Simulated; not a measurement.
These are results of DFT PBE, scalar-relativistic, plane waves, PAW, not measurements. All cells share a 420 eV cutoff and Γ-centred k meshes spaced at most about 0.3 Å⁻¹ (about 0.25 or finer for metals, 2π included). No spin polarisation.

Temperature and zero-point effects are left out.

Two relaxed structures of HfBe5:

A.

```
Hf Be
1.0
     4.52562    0.00000    0.00000
    -2.26281    3.91930    0.00000
     0.00000    0.00000    3.43670
Hf Be
1 5
Direct
  0.00000 0.00000 0.00000
  0.33333 0.66667 0.00000
  0.66667 0.33333 0.00000
  0.50000 0.00000 0.50000
  0.50000 0.50000 0.50000
  0.00000 0.50000 0.50000
```

B.

```
Hf Be
1.0
     0.00000    3.18236    3.18236
     3.18236    0.00000    3.18236
     3.18236    3.18236    0.00000
Hf Be
1 5
Cartesian
  0.0000 0.0000 0.0000
  3.9960 3.9960 2.3687
  3.9960 2.3687 3.9960
  2.3687 3.9960 3.9960
  2.3687 2.3687 2.3687
  4.7735 4.7735 4.7735
```

**Question.** Which is lower in energy, and by how much?

**Answer.** A is lower, by 0.35 eV/atom. A has the CaCu5 type, space group P6/mmm (No. 191), 10.2 Å³/atom and no gap on its mesh; B has space group F-43m (No. 216), 10.7 Å³/atom and no gap. Counting all near atoms (those within 1.25 times the shortest distance at each site; a plus sign parts nearer from farther groups; a slash parts the counts of unlike sites), A has Hf 18, Be 8/6+6 and B has Hf 16, Be 6+6/16. The denser one is the lower, and pressure would at first widen the difference. Origin: A, reached from a Materials Project cell, among other starts; B, invented. Checks on A: no imaginary mode on a 2×2×2 q mesh.

These runs have no spin–orbit coupling, which can matter for Hf. Cells relaxed within their symmetry can be saddle points.
